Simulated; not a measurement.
# Calculated Bi-209 nuclear quadrupole resonance for V₂Bi₄O₁₁

Cell: a Materials Project structure (computed, not necessarily an observed phase), taken as it stands.

```yaml
crystal:
  lattice:
    - [5.96735, 0.00000, 0.00000]
    - [1.01163, 5.94808, 0.00000]
    - [0.49552, 2.97249, 7.55132]
  atoms:
    - { symbol: V, position: [0.42854, 0.51035, 0.00152] }
    - { symbol: V, position: [0.98842, 0.94687, 0.00212] }
    - { symbol: Bi, position: [0.45283, 0.11023, 0.66084] }
    - { symbol: Bi, position: [0.94708, 0.25718, 0.34735] }
    - { symbol: Bi, position: [0.94640, 0.60119, 0.65705] }
    - { symbol: Bi, position: [0.44909, 0.76952, 0.34388] }
    - { symbol: O, position: [0.73648, 0.99037, 0.49262] }
    - { symbol: O, position: [0.23812, 0.98581, 0.51474] }
    - { symbol: O, position: [0.40079, 0.24399, 0.00073] }
    - { symbol: O, position: [0.05421, 0.17573, 0.80562] }
    - { symbol: O, position: [0.56159, 0.47326, 0.19922] }
    - { symbol: O, position: [0.73422, 0.47953, 0.51265] }
    - { symbol: O, position: [0.23516, 0.49890, 0.48839] }
    - { symbol: O, position: [0.13515, 0.65672, 0.00323] }
    - { symbol: O, position: [0.55933, 0.67290, 0.80318] }
    - { symbol: O, position: [0.05302, 0.97872, 0.19961] }
    - { symbol: O, position: [0.71646, 0.92472, 0.00065] }
```

Atoms are numbered from 1 in the order listed; like atoms form one site, named after its first atom.

The numbers come from a DFT calculation (r2SCAN, plane waves and PAW, scalar-relativistic, 500 eV cutoff, Γ-centred 4×4×3 k-points, Fermi–Dirac smearing 0.02 eV).

Bi-209: I = 9/2, Q = -516.0 mb (year-2017 value). Static lattice, zero field.

Problem. Predict the zero-field Bi-209 lines of each site.

Solution. For I = 9/2 and η = 0 the lines are |C_Q|/24 times 1, 2, 3 and 4; η shifts the lowest up most.

| site | atoms | V_zz (10²¹ V/m²) | C_Q (MHz) | η | line frequencies (MHz) |
| --- | --- | --- | --- | --- | --- |
| Bi3 | 3 | -38.2 | 476 | 0.64 | 38.8, 52.6, 54.7, 76.7 |
| Bi4 | 4 | -43.9 | 548 | 0.60 | 43.9, 57.8, 63.5, 88.6 |
| Bi5 | 5 | -44.2 | 552 | 0.58 | 43.9, 57.1, 64.2, 89.4 |
| Bi6 | 6 | -38.8 | 485 | 0.63 | 39.3, 52.9, 55.8, 78.1 |

At this cell the r2SCAN pressure is -6 GPa, so with r2SCAN the cell would shrink if it were relaxed. The entry's cell may itself be off. The largest force is 1.7 eV/Å, so the atoms aren't at the calculated equilibrium and relaxing them would move these values. Spin–orbit coupling is left out, which by the program's warning shifts gradients at and beside heavy atoms such as Bi by some per cent, and by up to a factor of two. Newer work puts Q(²⁰⁹Bi) near −420 mb, which would lower these couplings by about a fifth.

Run time: the run behind this (17 atoms in its input) took 64 s (wall time) on one thread of AMD EPYC 9R45 (Zen 5). Command: `dft run input.yaml --threads 1 --pin off --max-ram 2560MiB --backend cpu --events-out ev --progress --plain --runs-dir out`. The host was shared, so the time is rough. The program was a development build.
